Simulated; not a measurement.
Density of states of HfCo (Pm-3m, a = 3.168 Å, b = 3.168 Å, c = 3.168 Å, α = 90.00°, β = 90.00°, γ = 90.00°), in states per eV and primitive cell, averaged over bins of 0.5 eV. The calculation used DFT PBE, scalar-relativistic, plane waves, PAW.

Plane waves to 420 eV, a k mesh through Γ of 14×14×14 on the computed 2-atom cell and Gaussian smearing (0.10 eV); collinear spin from starting moments 0 1.16 μB.

The cell is relaxed at this level. The states (both spins) are summed by tetrahedra on a 21×21×21 mesh at the self-consistent density. Energies are bin centres; the table starts no lower than −8 eV and ends at 6 eV, or lower where the solved bands end.

It is a metal at this level.

```tsv
E − E_F (eV)	total	Hf 5d up	Co 3d down	Co 3d up	Hf 5d down	Hf 6s up	Hf 6s down
-7.80	0.08	0.00	0.00	0.00	0.00	0.02	0.02
-7.30	0.14	0.00	0.00	0.00	0.00	0.04	0.04
-6.80	0.19	0.00	0.00	0.00	0.00	0.05	0.05
-6.30	0.24	0.01	0.00	0.00	0.01	0.06	0.06
-5.80	0.31	0.02	0.00	0.01	0.02	0.07	0.07
-5.30	0.41	0.04	0.01	0.01	0.04	0.09	0.09
-4.80	0.76	0.16	0.02	0.08	0.08	0.11	0.11
-4.30	1.09	0.22	0.08	0.14	0.25	0.08	0.10
-3.80	2.00	0.45	0.15	0.72	0.28	0.10	0.07
-3.30	2.18	0.31	0.32	0.87	0.39	0.06	0.07
-2.80	2.93	0.37	0.55	1.41	0.42	0.01	0.05
-2.30	4.74	0.34	0.91	2.72	0.60	0.02	0.01
-1.80	5.14	0.22	2.14	1.96	0.56	0.05	0.02
-1.30	3.56	0.14	2.37	0.37	0.38	0.01	0.06
-0.80	1.09	0.24	0.23	0.32	0.08	0.04	0.02
-0.30	1.01	0.41	0.08	0.26	0.06	0.06	0.01
0.20	2.24	0.59	0.97	0.22	0.26	0.02	0.02
0.70	2.57	0.81	0.70	0.26	0.53	0.00	0.03
1.20	1.93	0.36	0.57	0.05	0.75	0.01	0.01
1.70	1.99	0.70	0.21	0.10	0.76	0.03	0.02
2.20	1.24	0.51	0.08	0.05	0.48	0.03	0.02
2.70	1.40	0.55	0.08	0.06	0.54	0.04	0.03
3.20	1.07	0.39	0.07	0.06	0.38	0.04	0.03
3.70	1.32	0.50	0.09	0.08	0.45	0.05	0.04
4.20	2.22	0.86	0.16	0.12	0.84	0.04	0.04
4.70	1.36	0.49	0.06	0.04	0.55	0.02	0.03
5.20	0.41	0.09	0.02	0.01	0.10	0.02	0.02
5.70	0.31	0.04	0.01	0.00	0.05	0.02	0.02
```

The columns after the total are the main Löwdin projections on the occupied valence shells of the potentials; 2 others are left out. The rest of the total lies in those, in shells that are empty in the free atom, which aren't projected, and between the atoms.

Spin-orbit coupling is left out, which matters for the bands of heavy elements.

Only this magnetic start was tried.

Time and hardware: 3 timed runs behind this (inputs of 2 atoms) took 16 to 45 s of wall time each, on one thread of Intel Xeon Platinum 8259CL (Skylake/Cascade Lake), where recorded. Some hosts were shared with other jobs. The program was a development build.
